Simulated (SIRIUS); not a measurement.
## CdI2 under changes of volume

One of the cells (36.377 Å³/atom); the others are scaled copies at fixed shape and fractional positions:

```
I Cd
1.0
     4.27211    0.00000    0.00000
    -2.13605    3.69975    0.00000
     0.00000    0.00000    6.90443
I Cd
2 1
Cartesian
  2.1361 1.2333 5.1838
  0.0000 2.4665 1.7206
  0.0000 0.0000 0.0000
```

| Item | Value |
| --- | --- |
| Program | SIRIUS 7.12.0 |
| Functional | PBEsol |
| Potentials or basis | all-electron FP-LAPW |
| Cutoff | 149 eV |
| Basis | apw+lo standard |
| k mesh | 7 × 7 × 4 |
| Occupations | fermi-dirac, width 0.05 eV |
| Spin | no spin polarisation |

```csv
volume (Å³/atom),energy over the lowest point (meV/atom),gap on the mesh (eV)
33.523,?,?
34.237,2.98,2.37
34.950,0.00,2.35
36.377,3.67,2.30
37.090,9.87,2.25
37.803,18.10,2.19
```

Problem. What does the run at 33.523 Å³/atom give?

Solution. Energy over the lowest point 9.70 meV/atom; gap on the mesh 2.38 eV.

Worked out: A Birch-Murnaghan fit of order 3 (a polynomial in V^(-2/3)) to the other rows has its minimum at 35.22 Å³/atom with B0 = V·E''(V) = 36 GPa and B' = 5.4 at fixed shape and positions, which overstates the stiffness. It gives 9.93 meV/atom at 33.523 Å³/atom, against the run's 9.70. A parabola through the other rows of the gap, of slope 0.458 eV per unit of ln V there, extrapolates to 2.36 eV, against the run's 2.38.

Energies are extrapolated to zero smearing.

Caveats: spin-orbit coupling is left out, which moves the levels of the heavy elements; an odd mesh through Γ misses points on the zone boundary, where band edges often lie; this functional lacks dispersion, which binds the layers, so the pressure and a relaxed spacing across them are unreliable.

Cost: 6 timed runs behind this (PBEsol equation of state; inputs of 3 atoms) took 2 to 2.3 min of wall time each (median 2.1 min), on one thread of Arm Neoverse V2. The hosts were shared, so the times are rough.
